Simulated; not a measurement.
# CoSn2: how the energy converges with the cutoff

CoSn2, P1, a = 5.260 Å, b = 5.209 Å, c = 5.279 Å, α, β, γ = 105.6°, 105.9°, 117.3°. The program: PBE, PAW, cutoff varied, Γ-centred 8×8×6 mesh on 6 atoms, Gaussian smearing 0.10 eV; no spin polarisation. Single points at one geometry with displaced atoms, the cutoff alone changed; ΔE is the energy at zero smearing over the run at 600 eV. The runs up to 350 eV lie under the cutoff recommended for these PAW datasets.

```tsv
cutoff (eV)	ΔE (meV/atom)
200	10613.71
250	1673.63
300	205.22
350	18.51
420	?
```

**Question.** Assume ΔE falls exponentially with the cutoff, fit y = ln ΔE against x, the cutoff in eV, to the other rows, and predict the missing value.

**Answer.** y = 9.270, 7.423, 5.324, 2.918. Means x = 275.0, y = 6.2337; Σ(Δx)² = 12500, ΣΔxΔy = -528.9; the slope is their ratio. y = 17.87 − 0.04231 x, a factor of ten per 54 eV. At 420 eV this gives ΔE = 1.10 meV/atom. The run gave 2.02, a ratio of 0.54. Between neighbouring rows the decay runs from a factor of ten per 48 eV to one per 73 eV, so one exponential is only a rough guide.

Cost: 6 runs of about 4.9 core-minutes in all, on Intel Xeon 6975P-C (Granite Rapids) (shared hosts).